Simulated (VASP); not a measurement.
KNbO3, 5 atoms in the cell. Symmetry: Pm-3m, No. 221, cubic system. Conventional cell: a = 4.029 Å, b = 4.029 Å, c = 4.029 Å, α = 90.00°, β = 90.00°, γ = 90.00°. Around Nb (site symmetry m-3m) lie 6 O at 2.01 Å. Around K (site symmetry m-3m) lie 12 O at 2.85 Å. O (site symmetry 4/mmm) has 2 Nb at 2.01 Å as nearest neighbours. Measurements of this composition are mostly on another form, of space group No. 38.

```yaml
Program: VASP 6.6.1
Task: relaxation of cell and atoms
Functional: PBEsol
Potentials_or_basis: VASP PAW PBE potentials, release 64 (Nb_sv, K_sv, O)
Cutoff: 600 eV
k_mesh: 5 × 5 × 5
Occupations: fermi-dirac, width 0.05 eV
Spin: no spin polarisation
Further_INCAR_settings: ALGO = Normal; EDIFF = 1e-07; IBRION = 2; EDIFFG = -0.005; NSW = 40; ISIF = 3
```

Potentials or basis: VASP PAW PBE potentials, release 64 (Nb_sv, K_sv, O).

Run with:

```sh
$ cat potpaw_PBE.64/Nb_sv/POTCAR potpaw_PBE.64/K_sv/POTCAR potpaw_PBE.64/O/POTCAR > POTCAR
$ mpirun -np 1 vasp_std > vasp.out
```

Hardware: 1 thread of Intel(R) Xeon(R) Platinum 8488C (Sapphire Rapids), on a shared host.

How long does it take, and how much memory?

It took 40 s on 1 thread of Intel(R) Xeon(R) Platinum 8488C (Sapphire Rapids), on a shared host, peak memory 0.19 GiB. Counts: scf iterations 38, k points 10, ion steps 3.
